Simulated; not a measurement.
# BP (F-43m): a single-point run

Aim: a sound single-point run of BP (F-43m). The structure is shown as the input types it.

Program: an electronic-structure code. Level of theory: DFT PBEsol, scalar-relativistic, plane waves, PAW. These are calculated values, not measurements.

### 1 The system as given

The structure is cubic, space group F-43m (No. 216). Conventional cell: a = 4.520 Å, b = 4.520 Å, c = 4.520 Å, α = 90.00°, β = 90.00°, γ = 90.00°. B (site symmetry -43m) has 4 P at 1.96 Å as nearest neighbours. Around P (site symmetry -43m) lie 4 B at 1.96 Å.

Coordinates:

```cif
data_structure
_symmetry_space_group_name_H-M 'F-43m'
_symmetry_Int_Tables_number 216
_cell_length_a 4.5201
_cell_length_b 4.5201
_cell_length_c 4.5201
_cell_angle_alpha 90.000
_cell_angle_beta 90.000
_cell_angle_gamma 90.000
_cell_volume 92.35
loop_
_atom_site_label
_atom_site_type_symbol
_atom_site_symmetry_multiplicity
_atom_site_Wyckoff_symbol
_atom_site_fract_x
_atom_site_fract_y
_atom_site_fract_z
_atom_site_occupancy
B1 B 4 a 0.00000 0.00000 0.00000 1
P1 P 4 c 0.25000 0.25000 0.25000 1
```

### 2 Running it

Contents of input.yaml:

```yaml
crystal:
  lattice:
    - [0.0, 2.2600546357, 2.2600546357]
    - [2.2600546357, 0.0, 2.2600546357]
    - [2.2600546357, 2.2600546357, 0.0]
  atoms:
    - { symbol: B, position: [0.0, 0.0, 0.0] }
    - { symbol: P, position: [0.75, 0.75, 0.75] }
basis:
  ecutwfc: 420
  ecutrho_ratio: 4
kpoints:
  mp_grid: { grid: [12, 12, 12] }
hamiltonian:
  xc: pbesol
scf:
  occupations: { method: gaussian, width: 5.0 }
  max_iter: 60
output:
  forces: true
  stress: true
```

On the command line:

```bash
> dft run input.yaml --threads 4 --pin off --max-ram 4096MiB --backend cpu --events-out ev --progress --plain --runs-dir out
```

**Question.** How will this run end, and is anything wrong with its input?

This run ends as converged. It gives a pressure of 17 GPa, which is large; a structure far from rest gives such values too, whatever the setting.

Look at the input: scf.occupations.width is 5.0. Occupations are smeared over electronvolts, wider than many features of the bands.

To check: set scf.occupations.width to 0.05.

Run times: of two timed runs behind this (inputs of 2 atoms), the shorter took 0.74 s of wall time and the longer 0.75 s, on 4 threads (processor not recorded). Among them: PBEsol single point, 0.74 s. The program was a development build.
